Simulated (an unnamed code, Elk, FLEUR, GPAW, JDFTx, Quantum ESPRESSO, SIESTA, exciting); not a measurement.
# SnTe: 9 runs at one level of theory

```
CELL_PARAMETERS angstrom
0.00000 3.15085 3.15085
3.15085 0.00000 3.15085
3.15085 3.15085 0.00000
ATOMIC_POSITIONS crystal
Te 0.50000 0.50000 0.50000
Sn 0.00000 0.00000 0.00000
```

Alike in all runs: task band structure; functional LDA; k mesh 7 × 7 × 7; occupations fermi-dirac, width 0.05 eV; no spin polarisation; no spin-orbit coupling. LDA stands for any of its common fits. Pressure is positive in compression and, in plane waves, holds the error of the finite cutoff. Gaps are the smaller of the mesh's and the band path's.

```tsv
program and potentials	plane-wave cutoff (eV)	notes	band gap (eV)	pressure (GPa)
Elk, all-electron APW+lo	-	-	0.11	-
SIESTA, files PseudoDojo sr-lda-0.4.1-standard, DZP (energy shift 0.003 Ry; two zetas on semicore shells)	-	atomic basis; 15 valence electrons an atom on average	0.08	-0.94
Quantum ESPRESSO, GBRV 1.5 LDA	925	10 valence electrons an atom on average	0.15	-1.78
FLEUR, all-electron, FLAPW	-	-	0.11	-
Quantum ESPRESSO, PseudoDojo 0.4.1 SR LDA standard	1088	15 valence electrons an atom on average	0.11	-1.55
JDFTx, PseudoDojo-SR-LDA-0.4.1-standard	1088	15 valence electrons an atom on average	0.11	-
unnamed code, all-electron LAPW, scalar-relativistic	-	-	0.09	-1.55
GPAW, the program's PAW data sets (release 1.2.1) made for this functional	600	10 valence electrons an atom on average	0.11	-1.84
exciting, all-electron LAPW+lo, shipped species files, valence relativity iora*	-	-	?	-
```

**Question.** Estimate from the other rows what the run with exciting, all-electron LAPW+lo, shipped species files, valence relativity iora* gave.

**Answer.** Band gap 0.10 eV. The other rows, which needn't bracket it: band gap 0.08 to 0.15; pressure -1.84 to -0.94.

Timing (inputs of 2 atoms): LDA band structure in Quantum ESPRESSO (2 runs), 53 to 90 s each on 1 to 2 threads or MPI ranks. Each time covers all that its run computed. The hosts were shared with other jobs. Quantum ESPRESSO was version 7.5.
